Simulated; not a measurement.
NaCoO2 (R3m) from a database of computed structures, relaxed with r2SCAN. The symmetry is R3m (No. 160, trigonal); a = 2.865 Å, c = 15.867 Å in the conventional setting, 9.40 Å³ an atom. Na has 6 O at 2.30–2.37 Å; Co has 6 O at 1.93 Å; O has 3 Co at 1.93 Å and 3 Na at 2.37 Å; O has 3 Co at 1.93 Å and 3 Na at 2.30 Å.

The axes x, y and z are those of this cell:
```
CELL_PARAMETERS angstrom
1.43255 0.82708 5.28904
-1.43255 0.82708 5.28904
0.00000 -1.65416 5.28904
ATOMIC_POSITIONS crystal
Na 0.16925 0.16925 0.16925
Co 0.99932 0.99932 0.99932
O 0.39559 0.39559 0.39559
O 0.60348 0.60348 0.60348
```

Unstrained: With PBE the valence top lies at k = (0.323, -1/2, -1/2) and the conduction bottom at k = (0.161, 0.422, 0.422), 0.966 eV higher; the smallest vertical gap, at k = (0.161, 0.422, 0.422), is 1.018 eV. The r2SCAN gap is indirect, 1.768 eV (k = (0.323, -1/2, -1/2) to k = (0.161, 0.422, 0.422)), below the direct gap of 1.849 eV at k = (0.161, 0.422, 0.422). With HSE06 the valence top lies at k = (0.323, -1/2, -1/2) and the conduction bottom at k = (0.161, 0.422, 0.422), 4.080 eV higher; the smallest vertical gap, at k = (1/4, -1/2, -1/2), is 4.218 eV. Meshes: PBE 10×10×10, r2SCAN 10×10×10, HSE06 8×8×8. Strains are changes of length per length, and xy shears are angles. After each strain the atoms were relaxed again with r2SCAN within the symmetry that the strain leaves, so tilts or polar shifts that break it weren't tested; points keep the names that they have in the unstrained zone. Spin-unpolarised throughout; all numbers are computed.

Problem. Apply uniaxial -4.62 % along x, other directions held. How far does the gap move, against the unstrained cell?

Solution. PBE: the gap goes from 0.966 to 0.983 eV (+0.017 eV); the edges go from (0.323, -1/2, -1/2) → (0.161, 0.422, 0.422) to (0.271, -0.474, 0.458) → (0.432, 0.432, 0.177).

Problem. Apply isotropic +0.76 % on every length. How far does the gap move, against the unstrained cell?

Solution. PBE: the gap goes from 0.966 to 0.925 eV (-0.041 eV); the edges go from (0.323, -1/2, -1/2) → (0.161, 0.422, 0.422) to (1/3, -0.495, -0.495) → (0.161, 0.422, 0.422). r2SCAN: the gap goes from 1.768 to 1.725 eV (-0.043 eV); the edges go from (0.323, -1/2, -1/2) → (0.161, 0.422, 0.422) to (1/3, -0.495, -0.495) → (0.161, 0.422, 0.422). HSE06: the gap goes from 4.080 to 4.029 eV (-0.051 eV); the edges go from (0.323, -1/2, -1/2) → (0.161, 0.422, 0.422) to (1/3, -0.495, -0.495) → (0.161, 0.422, 0.422). The r2SCAN energy rises by 2.3 meV an atom.

Problem. Estimate what isotropic +5.42 % on every length does to the gap.

Solution. PBE: the gap goes from 0.966 to 0.690 eV (-0.276 eV); the edges go from (0.323, -1/2, -1/2) → (0.161, 0.422, 0.422) to (0.365, -0.490, -0.490) → (-0.414, -0.414, -0.138). r2SCAN: the gap goes from 1.768 to 1.476 eV (-0.292 eV); the edges go from (0.323, -1/2, -1/2) → (0.161, 0.422, 0.422) to (0.365, -0.490, -0.490) → (-0.414, -0.414, -0.138). HSE06: the gap goes from 4.080 to 3.731 eV (-0.349 eV); the edges go from (0.323, -1/2, -1/2) → (0.161, 0.422, 0.422) to (0.365, -0.490, -0.490) → (-0.414, -0.414, -0.138). The r2SCAN energy rises by 102.0 meV an atom.

Problem. Estimate what xy shear, engineering strain (angle) +0.54 % does to the gap.

Solution. PBE: the gap goes from 0.966 to 0.958 eV (-0.008 eV); the edges go from (0.323, -1/2, -1/2) → (0.161, 0.422, 0.422) to (0.495, 0.318, -1/2) → (0.161, 0.422, 0.422). r2SCAN: the gap goes from 1.768 to 1.760 eV (-0.008 eV); the edges go from (0.323, -1/2, -1/2) → (0.161, 0.422, 0.422) to (0.495, 0.318, -1/2) → (0.161, 0.422, 0.422). HSE06: the gap goes from 4.080 to 4.073 eV (-0.007 eV); the edges go from (0.323, -1/2, -1/2) → (0.161, 0.422, 0.422) to (0.495, 0.318, -1/2) → (0.161, 0.422, 0.422). The r2SCAN energy rises by 0.1 meV an atom.

Where an edge lies off the special points, it is a point of the mesh or the k point where a search put PBE's edge or least direct gap, reused for the other functionals, whose own edges may lie a little apart.

Coordinates of k points refer to the reciprocal vectors of the primitive cell of the runs.

Wall time of the runs with 4 atoms in the input: PBE single point (5 runs), 3.8 to 15 s each; r2SCAN single point (4 runs), 8.7 to 30 s each; HSE06 single point (4 runs), 2.8 to 5.6 min each. They ran on 4 threads of Arm Neoverse V1. Launch command: `dft run input.yaml --threads 4 --pin off --max-ram 4608MiB --backend cpu --events-out ev --progress --plain --runs-dir out`. Each time covers all that its run computed. The hosts were shared, and the program was a development build.
